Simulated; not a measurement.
# CO2 (Cmce): a series of runs

One crystal, CO2, is run at these levels: PBEsol; tasks: relaxation of cell and atoms.

Program: an electronic-structure code. These are calculated values, not measurements. Logs are shortened: lines on timing, memory, paths and dates and some standing lists are left out, and cuts for length are marked.

## (1) Starting point

The structure is orthorhombic, space group Cmce (No. 64). Conventional cell: a = 5.272 Å, b = 4.775 Å, c = 6.587 Å, α = 90.00°, β = 90.00°, γ = 90.00°. O (site symmetry m) is surrounded by 1 C at 1.17 Å. C (site symmetry 2/m) is surrounded by 2 O at 1.17 Å.

The cell comes from a database or a generator and needn't be the stable form of this composition.

## (2) Relaxation of cell and atoms, PBEsol, target pressure 5 GPa, at which the enthalpy is minimised

Input file input.yaml:

```yaml
crystal:
  lattice:
    - [2.63591123, -2.38737812, 0.0]
    - [2.63591123, 2.38737812, 0.0]
    - [0.0, 0.0, 6.58717491]
  atoms:
    - { symbol: O, position: [0.30650857, 0.69349143, 0.60815661] }
    - { symbol: O, position: [0.69349143, 0.30650857, 0.39184339] }
    - { symbol: O, position: [0.19349143, 0.80650857, 0.10815661] }
    - { symbol: O, position: [0.80650857, 0.19349143, 0.89184339] }
    - { symbol: C, position: [0.5, 0.5, 0.5] }
    - { symbol: C, position: [0.0, 0.0, 0.0] }
hamiltonian:
  xc: pbesol
  pseudopotentials: { kind: paw }
kpoints:
  mp_grid: { grid: [8, 8, 4] }
scf:
  occupations: { method: fermi_dirac, width: 0.05 }
output:
  forces: true
  stress: true
  eigenvalues: true
  write_density: true
  write_potential: true
  elf: true
  volumetric_format: npy
relax:
  f_tol: 0.01
  max_steps: 40
  cell: { stress_tol: 0.05, p_target: 5.0 }
```

Potentials or basis: built-in PAW.

On the command line:

```console
dft run input.yaml --threads 2 --pin off --max-ram 5632MiB --backend cpu --events-out ev --progress --plain --runs-dir out
```

Output:

```text
Warning: RAYON_NUM_THREADS=2 ignored (pool sized by the plan → 2); use --threads N
Engine: dft, x86_64-unknown-linux-gnu
Pseudopotentials: kind: paw
Pseudopotential: O, paw, valence charge 6, recommended cutoff 420 eV (normal), O.paw
Pseudopotential: C, paw, valence charge 4, recommended cutoff 420 eV (normal), C.paw
Functional definition: PBEsol
  exchange = pbesol_x
  correlation = pbesol_c
Crystal: 6 atoms, lattice volume = 82.905 Å³
Basis set: ecut = 420 eV, 1601 PW (Γ), exchange–correlation on 48×48×90 points (8 copies of the dense FFT grid, shifted against one another)
Bands: 22, of which v1, the nominal top of the filled ones, is band 16 counted from 1 (15 counted from 0)
Symmetry: 8 space group operations
Space group: Cmce (ITA 64), of the structure as read, at distance tolerance 4.4e-5 Å
k-points: 63 of 256
Non-local potential: O, projectors of the file, l = 0: 2, l = 1: 2, l = 2: 1
Non-local potential: C, projectors of the file, l = 0: 2, l = 1: 2, l = 2: 1
PAW form: soft (Blöchl's): semilocal exchange-correlation on the pseudo side does not see the compensation charge
PAW frozen core: O, regenerated for the run's functional, and the local potential with it (the file was generated under x = pbe(κ = 0.804, μ = 0.2195149727645171), c = pbe(β = 0.06672455060314922))
PAW frozen core: C, regenerated for the run's functional, and the local potential with it (the file was generated under x = pbe(κ = 0.804, μ = 0.2195149727645171), c = pbe(β = 0.06672455060314922))
PAW one-centre angular grid: O, 110 points (default); XC on 64 Gauss nodes
PAW one-centre angular grid: C, 110 points (default); XC on 64 Gauss nodes
Initial density: superposition of atomic densities (neutral atoms: chi_scale 0, normalization atom), corrected by the library's trained network
Initial wavefunctions: pseudopotential atomic-orbital guess
Functional: x = pbesol(κ = 0.804, μ = 0.12345679012345678), c = pbesol(β = 0.046)
SCF iter   1: F=—  HF=-2734.444511 eV  |F-HF|=—  |Δ(HF+E_count)|=         —  Δρ=9.25e-3  dr2=4.91e-2  ethr=1.77e-3  ⟨swp⟩=6.1  Hψ=6873  notcnv=0
preconditioner: auto → none  [insulator: Δε(μ)=6.455 eV  Ē_g=15.933 eV  σ=0.050 eV  W_gap=1.00  n_scr=16 (ndim 8)  ℏωp=23.1 eV  f_vac=0.141  D(μ)=0.00/eV (n_scr^D=0)  ε∞_Penn≈3.1]
SCF iter   2: F=—  HF=-2734.437700 eV  |F-HF|=—  |Δ(HF+E_count)|=   6.81e-3  Δρ=4.63e-3  dr2=1.43e-2  ethr=1.53e-4  ⟨swp⟩=2.0  Hψ=3050  notcnv=0  defer=100
SCF iter   3: F=—  HF=-2734.434624 eV  |F-HF|=—  |Δ(HF+E_count)|=   3.08e-3  Δρ=1.07e-3  dr2=3.86e-4  ethr=4.46e-5  ⟨swp⟩=2.0  Hψ=2483  notcnv=0  defer=100
SCF iter   4: F=—  HF=-2734.435254 eV  |F-HF|=—  |Δ(HF+E_count)|=   6.31e-4  Δρ=3.95e-4  dr2=3.75e-5  ethr=1.21e-6  ⟨swp⟩=2.5  Hψ=2321  notcnv=0  defer=100
SCF iter   5: F=—  HF=-2734.435596 eV  |F-HF|=—  |Δ(HF+E_count)|=   3.42e-4  Δρ=3.62e-5  dr2=3.50e-7  ethr=1.17e-7  ⟨swp⟩=2.1  Hψ=1999  notcnv=0  defer=100
SCF iter   6: F=-2734.435597 eV  HF=-2734.435597 eV  |F-HF|=5.47e-9  |Δ(HF+E_count)|=   7.62e-7  Δρ=5.34e-6  dr2=7.45e-9  ethr=3.13e-10  ⟨swp⟩=13.2  Hψ=10434  notcnv=0
SCF 1 converged in 6 iterations: F = -2734.435597 eV  dr2 = 7.45e-9
relax step   1: F+E_penalty+E_count = -2734.43559669 eV  Δ(F+E_penalty+E_count) = +0.000e0 eV  max|allowed force component| = 3.154e-2 eV/Å  Δτ_max = 0.0000 Å  P = +0.982 GPa  Ω = 82.905 Å³  (6 SCF iters, dr2 threshold 1.00e-7 eV, accepted)
Crystal: 6 atoms, lattice volume = 72.121 Å³
Basis set: ecut = 420 eV, 1423 PW (Γ), exchange–correlation on 48×48×90 points (8 copies of the dense FFT grid, shifted against one another)
Initial density: handed on by an earlier stage of this run
Initial wavefunctions: those handed on with the density
iter 1 solved again at ethr=2.59e-4 eV; its pass at ethr=3.10e-3 eV (dr2=8.30e-2 eV) is discarded
SCF iter   1: F=—  HF=-2734.351127 eV  |F-HF|=—  |Δ(HF+E_count)|=         —  Δρ=1.33e-2  dr2=7.77e-2  ethr=2.59e-4  ⟨swp⟩=2.0  Hψ=7762  notcnv=0
preconditioner: auto → none  [insulator: Δε(μ)=6.712 eV  Ē_g=16.260 eV  σ=0.050 eV  W_gap=1.00  n_scr=16 (ndim 8)  ℏωp=24.7 eV  f_vac=0.023  D(μ)=0.00/eV (n_scr^D=0)  ε∞_Penn≈3.3]
SCF iter   2: F=—  HF=-2734.331543 eV  |F-HF|=—  |Δ(HF+E_count)|=   1.96e-2  Δρ=7.31e-3  dr2=1.31e-2  ethr=2.43e-4  ⟨swp⟩=2.0  Hψ=2515  notcnv=0
SCF iter   3: F=—  HF=-2734.329776 eV  |F-HF|=—  |Δ(HF+E_count)|=   1.77e-3  Δρ=3.02e-3  dr2=4.50e-3  ethr=4.10e-5  ⟨swp⟩=2.0  Hψ=2766  notcnv=0
SCF iter   4: F=—  HF=-2734.328959 eV  |F-HF|=—  |Δ(HF+E_count)|=   8.17e-4  Δρ=8.14e-4  dr2=1.23e-4  ethr=1.41e-5  ⟨swp⟩=3.0  Hψ=2723  notcnv=0
SCF iter   5: F=—  HF=-2734.328949 eV  |F-HF|=—  |Δ(HF+E_count)|=   9.74e-6  Δρ=9.94e-5  dr2=2.28e-6  ethr=3.83e-7  ⟨swp⟩=2.9  Hψ=2412  notcnv=0
[... 93 lines left out ...]
preconditioner: auto → none  [insulator: Δε(μ)=6.417 eV  Ē_g=16.287 eV  σ=0.050 eV  W_gap=1.00  n_scr=16 (ndim 8)  ℏωp=25.5 eV  f_vac=0.019  D(μ)=0.00/eV (n_scr^D=0)  ε∞_Penn≈3.5]
SCF iter   2: F=—  HF=-2734.190957 eV  |F-HF|=—  |Δ(HF+E_count)|=   5.90e-5  Δρ=2.04e-4  dr2=1.05e-5  ethr=1.97e-7  ⟨swp⟩=2.0  Hψ=2138  notcnv=0
SCF iter   3: F=—  HF=-2734.190956 eV  |F-HF|=—  |Δ(HF+E_count)|=   1.15e-6  Δρ=8.44e-5  dr2=3.47e-6  ethr=3.27e-8  ⟨swp⟩=2.0  Hψ=2379  notcnv=0
SCF iter   4: F=—  HF=-2734.190956 eV  |F-HF|=—  |Δ(HF+E_count)|=   5.21e-7  Δρ=2.41e-5  dr2=1.07e-7  ethr=1.08e-8  ⟨swp⟩=3.0  Hψ=2648  notcnv=0
SCF iter   5: F=-2734.190956 eV  HF=-2734.190956 eV  |F-HF|=1.85e-9  |Δ(HF+E_count)|=   3.37e-8  Δρ=2.78e-6  dr2=1.78e-9  ethr=2.13e-10  ⟨swp⟩=8.0  Hψ=8003  notcnv=0
SCF 11 converged in 5 iterations: F = -2734.190956 eV  dr2 = 1.78e-9
relax step  11: F+E_penalty+E_count = -2734.19095581 eV  Δ(F+E_penalty+E_count) = +6.289e-3 eV  max|allowed force component| = 1.421e-3 eV/Å  Δτ_max = 0.0014 Å  P = +4.986 GPa  Ω = 67.739 Å³  energy of the carried Pulay correction = +1.540e-3 eV  (5 SCF iters, dr2 threshold 6.82e-8 eV, accepted)
iter 1 solved again at ethr=5.78e-8 eV; its pass at ethr=3.10e-3 eV (dr2=1.85e-5 eV) is discarded
SCF iter   1: F=—  HF=-2734.189404 eV  |F-HF|=—  |Δ(HF+E_count)|=         —  Δρ=4.00e-5  dr2=1.58e-7  ethr=5.78e-8  ⟨swp⟩=3.4  Hψ=10842  notcnv=0
preconditioner: auto → none  [insulator: Δε(μ)=6.415 eV  Ē_g=16.285 eV  σ=0.050 eV  W_gap=1.00  n_scr=16 (ndim 8)  ℏωp=25.5 eV  f_vac=0.020  D(μ)=0.00/eV (n_scr^D=0)  ε∞_Penn≈3.5]
SCF iter   2: F=—  HF=-2734.189360 eV  |F-HF|=—  |Δ(HF+E_count)|=   4.47e-5  Δρ=1.83e-5  dr2=4.06e-8  ethr=4.95e-10  ⟨swp⟩=2.2  Hψ=2350  notcnv=0
SCF iter   3: F=—  HF=-2734.189360 eV  |F-HF|=—  |Δ(HF+E_count)|=   6.71e-8  Δρ=8.18e-6  dr2=2.40e-8  ethr=1.27e-10  ⟨swp⟩=2.0  Hψ=2278  notcnv=0
SCF iter   4: F=—  HF=-2734.189360 eV  |F-HF|=—  |Δ(HF+E_count)|=   1.09e-9  Δρ=1.49e-6  dr2=4.77e-10  ethr=7.51e-11  ⟨swp⟩=2.0  Hψ=2268  notcnv=0
SCF iter   5: F=-2734.189360 eV  HF=-2734.189360 eV  |F-HF|=2.96e-11  |Δ(HF+E_count)|=  4.92e-10  Δρ=2.75e-7  dr2=9.52e-12  ethr=1.00e-12  ⟨swp⟩=4.5  Hψ=6984  notcnv=0
SCF 12 converged in 5 iterations: F = -2734.189360 eV  dr2 = 9.52e-12
relax step  12: F+E_penalty+E_count = -2734.18935965 eV  Δ(F+E_penalty+E_count) = +1.596e-3 eV  max|allowed force component| = 1.456e-3 eV/Å  Δτ_max = 0.0000 Å  P = +4.972 GPa  Ω = 67.739 Å³  stress off target by 3.55e-2 GPa  SCF on the basis re-selected at this cell (its energy is not comparable with the rows above)  (5 SCF iters)
basis re-selected at this cell: Δ(F+E_penalty+E_count) = +1.596e-3 eV, ΔP = -0.015 GPa vs the last step (what re-selecting the basis moved, of the pressure what is left beyond the Pulay correction that the steps carried, after the strain that the cell walked since its last selection, with what the two solves' SCF thresholds leave and, on support functions, any second-order correction that the steps lacked; it is no measure of the basis error at this ecutwfc). This SCF's stress stands 3.55e-2 GPa from its target on what of the cell is left free (relax.cell.stress_tol is 5.00e-2 GPa) and its largest allowed force component is 1.46e-3 eV/Å (relax.f_tol is 1.00e-2 eV/Å): within both
SCF converged after 5 iterations
Free energy (F): -2734.189360 eV
Harris-Foulkes:  -2734.189360 eV  (|F-HF|=2.96e-11)
Internal energy: -2734.189360 eV  (E = F + TS)
E sigma→0 (E₀):  -2734.189360 eV
Fermi energy:    3.594676 eV
--- Per-component energies (eV) ---
  E_band       = -234.127258
  E_kinetic    = 871.808041
  E_local      = -2046.866072  (includes V_loc(G=0)·N_el)
  E_nonlocal   = 252.187113
  E_hartree    = 664.137569
  E_xc         = -378.484645
  E_vxc        = -481.055226  (∫ρ·V_xc dr)
  E_paw        = -801.719803  (= ΣΔE_a)
  E_vpaw       = -158.486054  (= ΣTr[D̂ρ^β])
  E_aug_tail   = 0.009831  (compensation charges beyond the density's cutoff)
  E_ewald      = -1295.444747
  E_core_change = 0.183353  (= ΣΔE_core)
  E_smearing   = -0.000000  (= −TS)
  E_closure    = -0.000000  (closes the sum)
  Σ components = -2734.189360   (vs F -2734.189360, Δ=0.00e0)
--- Forces (eV/Å), atoms counted from 1 ---
  atom   1  O      0.00000000     0.00115740     0.00145583
  atom   2  O      0.00000000    -0.00115740    -0.00145583
  atom   3  O      0.00000000    -0.00115740     0.00145583
  atom   4  O      0.00000000     0.00115740    -0.00145583
  atom   5  C      0.00000000     0.00000000    -0.00000000
  atom   6  C      0.00000000     0.00000000     0.00000000
  max |Σ_I F_I| component: 1.04e-17 eV/Å
--- Stress (GPa, compression-positive) ---
        4.964533       0.000000       0.000000
        0.000000       4.971302      -0.000000
        0.000000      -0.000000       4.978766
  P = ⅓ Tr σ = 4.9715 GPa (49.715 kbar)
--- Band table (eV; the first three rows and the last of 63) ---
  k-point 0: bands = ["-20.8456", "-20.4893", "-19.4582", "-19.2899", "-5.5100", "-5.1915", "-5.1574", "-4.0283", "-3.1742", "-3.0963", "-3.0593", "-3.0231", "-1.0947", "-1.0887", "-0.5221", "-0.4971", "6.7856", "7.0866", "7.5852", "7.7618", "9.1472", "10.3201"]
  k-point 1: bands = ["-20.8006", "-20.5512", "-19.4239", "-19.3073", "-5.5855", "-5.3223", "-4.8270", "-3.9600", "-3.2586", "-3.1659", "-3.1550", "-3.0489", "-1.0113", "-0.9917", "-0.6073", "-0.5615", "6.9212", "7.3567", "7.6086", "7.9131", "8.8918", "9.6645"]
  k-point 2: bands = ["-20.6839", "-20.6839", "-19.3576", "-19.3576", "-5.5240", "-5.5240", "-4.2471", "-4.2471", "-3.3251", "-3.3251", "-3.1050", "-3.1050", "-0.8098", "-0.8098", "-0.7633", "-0.7633", "7.2562", "7.2562", "8.1419", "8.1419", "8.6501", "8.6501"]
  k-point 62: bands = ["-20.2512", "-20.2512", "-19.5223", "-19.5223", "-5.8659", "-5.8659", "-5.1137", "-5.1137", "-4.0504", "-4.0504", "-3.8642", "-3.8642", "-0.7272", "-0.7272", "-0.1143", "-0.1143", "8.6390", "8.6390", "9.3444", "9.3444", "11.8368", "11.8368"]
--- Relaxed structure (9 steps of the walk, 9 accepted, 3 SCFs on fresh bases) ---
  F+E_penalty+E_count = -2734.18935965 eV   max|allowed force component| = 1.456e-3 eV/Å   (the final SCF, on the basis selected at the relaxed cell)
  cell:  # Å, volume = 67.7390 Å³
    - [2.4598892399991032, -2.23849971159498, 1.7042403899664164e-17]
    - [2.4598892399991032, 2.23849971159498, -1.704240389966414e-17]
    - [2.9094615412142876e-32, -4.702283833193288e-17, 6.150867151775764]
  atoms:
    - { symbol: O, position: [0.29076504223854793, 0.7092349577614521, 0.6123829227941363] }
    - { symbol: O, position: [0.7092349577614521, 0.29076504223854793, 0.3876170772058636] }
    - { symbol: O, position: [0.20923495776145218, 0.7907650422385478, 0.11238292279413638] }
    - { symbol: O, position: [0.7907650422385478, 0.20923495776145218, 0.8876170772058636] }
    - { symbol: C, position: [0.5, 0.5, 0.49999999999999994] }
    - { symbol: C, position: [3.7844939720088845e-21, -3.784493972008856e-21, -4.11482231494826e-21] }
```

It took 31 s on 2 threads of Intel Xeon Platinum 8259CL at 2.50GHz (Skylake/Cascade Lake), shared host; peak memory 0.47 GiB.

What came out:

* Free energy: -2734.1894 eV
* Relaxed volume: 11.29 Å³/atom
* Relaxed cell: a = 3.326 Å, b = 3.326 Å, c = 6.151 Å, α = 90.00°, β = 90.00°, γ = 84.60°
* Space group after relaxing (to 0.05 Å): Cmce (No. 64)
* Energy change on relaxing (the enthalpy is what falls): +41.0 meV/atom
* Ionic steps: 12
* Pressure after relaxing: 5.0 GPa
* Band gap on the k mesh: 6.42 eV, indirect (least direct gap 7.28 eV)

The path:
| step | energy change (eV) | largest force (eV/Å) | volume (Å³) |
| --- | --- | --- | --- |
| 1 | 0.0000 | 0.0412 | 82.91 |
| 2 | 0.1066 | 0.1475 | 72.12 |
| 3 | 0.1723 | 0.0560 | 69.21 |
| 4 | 0.1605 | 0.0063 | 69.66 |
| 5 | 0.1609 | 0.0021 | 69.65 |
| 6 | 0.1923 | 0.0019 | 69.65 |
| 7 | 0.2334 | 0.0034 | 67.86 |
| 8 | 0.2300 | 0.0044 | 67.99 |
| 9 | 0.2299 | 0.0010 | 67.99 |
| 10 | 0.2384 | 0.0016 | 67.99 |
| 11 | 0.2446 | 0.0018 | 67.74 |
| 12 | 0.2462 | 0.0019 | 67.74 |

Final structure:
```xyz
6
Lattice="2.4599 -2.2385 0.0000 2.4599 2.2385 0.0000 0.0000 0.0000 6.1509" Properties=species:S:1:pos:R:3 pbc="T T T"
O     2.4599    0.9367    3.7667
O     2.4599   -0.9367    2.3842
O     2.4599    1.3018    0.6913
O     2.4599   -1.3018    5.4596
C     2.4599    0.0000    3.0754
C     0.0000    0.0000    0.0000
```

Caveat: the volume moved by over 15 %; the plane-wave basis is chosen anew once the cell has moved, so the energies of steps on either side of that aren't comparable; the pressure holds a Pulay correction of +1.0 GPa for the finite cutoff; the PAW data sets come from PBE, with cores solved anew for the run's functional, which leaves a small shift of forces and pressure. A k mesh can miss the band edges.

## (3) Relaxation of cell and atoms, PBEsol, target pressure 10 GPa, at which the enthalpy is minimised

Edit input.yaml of step 2 so:

```diff
@@ -23,6 +23,2 @@
   eigenvalues: true
-  write_density: true
-  write_potential: true
-  elf: true
-  volumetric_format: npy
 relax:
@@ -30,2 +26,2 @@
   max_steps: 40
-  cell: { stress_tol: 0.05, p_target: 5.0 }
+  cell: { stress_tol: 0.05, p_target: 10.0 }
```

Potentials or basis: built-in PAW.

On the command line:

```console
dft run input.yaml --threads 2 --pin off --max-ram 5632MiB --backend cpu --events-out ev --progress --plain --runs-dir out
```

Run time: 31 s. Hardware: 2 threads of Intel Xeon Platinum 8259CL at 2.50GHz (Skylake/Cascade Lake), shared host; peak memory 0.46 GiB.

It converged, with:

```
Free energy                                            : -2733.8539 eV
Relaxed volume                                         : 10.04 Å³/atom
Relaxed cell                                           : a = 3.179 Å, b = 3.179 Å, c = 5.986 Å, α = 90.00°, β = 90.00°, γ = 85.08°
Space group after relaxing (to 0.05 Å)                 : Cmce (No. 64)
Energy change on relaxing (the enthalpy is what falls) : +97.0 meV/atom
Ionic steps                                            : 13
Pressure after relaxing                                : 10.0 GPa
Band gap on the k mesh                                 : 5.95 eV, indirect (least direct gap 7.00 eV)
```

The path:
| step | energy change (eV) | largest force (eV/Å) | volume (Å³) |
| --- | --- | --- | --- |
| 1 | 0.0000 | 0.0412 | 82.91 |
| 2 | 0.1060 | 0.2635 | 72.21 |
| 3 | 0.4261 | 0.4536 | 62.50 |
| 4 | 0.4961 | 0.1906 | 61.13 |
| 5 | 0.4815 | 0.0023 | 61.37 |
| 6 | 0.4793 | 0.0047 | 61.41 |
| 7 | 0.4800 | 0.0043 | 61.40 |
| 8 | 0.5146 | 0.0108 | 61.40 |
| 9 | 0.5761 | 0.0114 | 60.24 |
| 10 | 0.5680 | 0.0005 | 60.38 |
| 11 | 0.5743 | 0.0008 | 60.38 |
| 12 | 0.5809 | 0.0014 | 60.26 |
| 13 | 0.5817 | 0.0014 | 60.26 |

Final structure:
```
O C
1.0
     2.34209   -2.14914    0.00000
     2.34209    2.14914    0.00000
     0.00000    0.00000    5.98597
O C
4 2
Direct
  0.28314 0.71686 0.61595
  0.71686 0.28314 0.38405
  0.21686 0.78314 0.11595
  0.78314 0.21686 0.88405
  0.50000 0.50000 0.50000
  0.00000 0.00000 0.00000
```

Levels at points of the mesh, in eV from the valence-band top:
```
              k point  band 12  band 13  band 14  band 15  band 16  band 17  band 18  band 19  band 20  band 21
   (0.00, 0.00, 0.00)    -3.27    -1.80    -1.78    -1.12    -1.05     5.95     6.86     6.93     7.10     8.82
  (0.00, 0.00, -0.50)    -3.40    -1.42    -1.42    -1.42    -1.42     6.51     6.51     7.69     7.69     8.50
  (0.00, -0.50, 0.00)    -3.67    -1.24    -1.24    -0.48    -0.48     6.79     6.79     8.53     8.53    10.49
 (0.00, -0.50, -0.50)    -3.57    -1.39    -1.39    -0.42    -0.42     6.95     6.95     8.62     8.62    10.22
 (-0.50, -0.50, 0.00)    -3.56    -1.99    -1.41    -0.72     0.00     7.19     9.00     9.18     9.30    10.38
(-0.50, -0.50, -0.50)    -4.37    -1.40    -1.40    -0.64    -0.64     8.23     8.23     9.07     9.07    11.64
```

Caveat: the volume moved by over 15 %; the plane-wave basis is chosen anew once the cell has moved, so the energies of steps on either side of that aren't comparable; the pressure holds a Pulay correction of +1.1 GPa for the finite cutoff; the PAW data sets come from PBE, with cores solved anew for the run's functional, which leaves a small shift of forces and pressure.

## (4) Relaxation of cell and atoms, PBEsol, target pressure 20 GPa, at which the enthalpy is minimised

Edit input.yaml of step 3 so:

```diff
@@ -26,2 +26,2 @@
   max_steps: 40
-  cell: { stress_tol: 0.05, p_target: 10.0 }
+  cell: { stress_tol: 0.05, p_target: 20.0 }
```

On the command line:

```console
dft run input.yaml --threads 2 --pin off --max-ram 5632MiB --backend cpu --events-out ev --progress --plain --runs-dir out
```

Wall time 33 s (2 threads of Intel Xeon Platinum 8259CL at 2.50GHz (Skylake/Cascade Lake), shared host); peak memory 0.47 GiB.

Results (log left out):

| Property | Result |
| --- | --- |
| Free energy | -2733.1870 eV |
| Relaxed volume | 8.81 Å³/atom |
| Relaxed cell | a = 3.022 Å, b = 3.022 Å, c = 5.802 Å, α = 90.00°, β = 90.00°, γ = 85.75° |
| Space group after relaxing (to 0.05 Å) | Cmce (No. 64) |
| Energy change on relaxing (the enthalpy is what falls) | +208.1 meV/atom |
| Ionic steps | 14 |
| Pressure after relaxing | 20.0 GPa |
| Band gap on the k mesh | 5.34 eV, indirect (least direct gap 6.59 eV) |

The path:
| step | energy change (eV) | largest force (eV/Å) | volume (Å³) |
| --- | --- | --- | --- |
| 1 | 0.0000 | 0.0412 | 82.91 |
| 2 | 0.1097 | 0.4857 | 72.18 |
| 3 | 0.4356 | 0.9367 | 62.57 |
| 4 | 1.0231 | 0.2809 | 54.51 |
| 5 | 1.1611 | 0.0586 | 53.25 |
| 6 | 1.1501 | 0.0143 | 53.34 |
| 7 | 1.1407 | 0.0024 | 53.41 |
| 8 | 1.1380 | 0.0055 | 53.44 |
| 9 | 1.1378 | 0.0004 | 53.44 |
| 10 | 1.1764 | 0.0118 | 53.44 |
| 11 | 1.2373 | 0.0035 | 52.90 |
| 12 | 1.2418 | 0.0039 | 52.90 |
| 13 | 1.2483 | 0.0002 | 52.84 |
| 14 | 1.2486 | 0.0003 | 52.84 |

Final structure:
```
CELL_PARAMETERS angstrom
2.21455 -2.05626 0.00000
2.21455 2.05626 0.00000
0.00000 0.00000 5.80235
ATOMIC_POSITIONS crystal
O 0.27459 0.72541 0.61987
O 0.72541 0.27459 0.38013
O 0.22541 0.77459 0.11987
O 0.77459 0.22541 0.88013
C 0.50000 0.50000 0.50000
C 0.00000 0.00000 0.00000
```

Levels at points of the mesh, in eV from the valence-band top:
```tsv
k point	band 14	band 15	band 16	band 17	band 18	band 19
(0.00, 0.00, 0.00)	-2.21	-1.47	-1.25	5.34	6.37	6.73
(0.00, 0.00, -0.50)	-1.78	-1.71	-1.71	6.02	6.02	7.52
(0.00, -0.50, 0.00)	-1.50	-0.58	-0.58	6.39	6.39	8.58
(0.00, -0.50, -0.50)	-1.67	-0.49	-0.49	6.59	6.59	8.69
(-0.50, -0.50, 0.00)	-1.93	-0.96	0.00	6.89	9.08	9.40
(-0.50, -0.50, -0.50)	-1.82	-0.87	-0.87	8.21	8.21	9.22
```

Caveat: the volume moved by over 15 %; the plane-wave basis is chosen anew once the cell has moved, so the energies of steps on either side of that aren't comparable; the pressure holds a Pulay correction of +1.3 GPa for the finite cutoff; the PAW data sets come from PBE, with cores solved anew for the run's functional, which leaves a small shift of forces and pressure. A k mesh can miss the band edges.

(Part 1 of 2 ends here.)
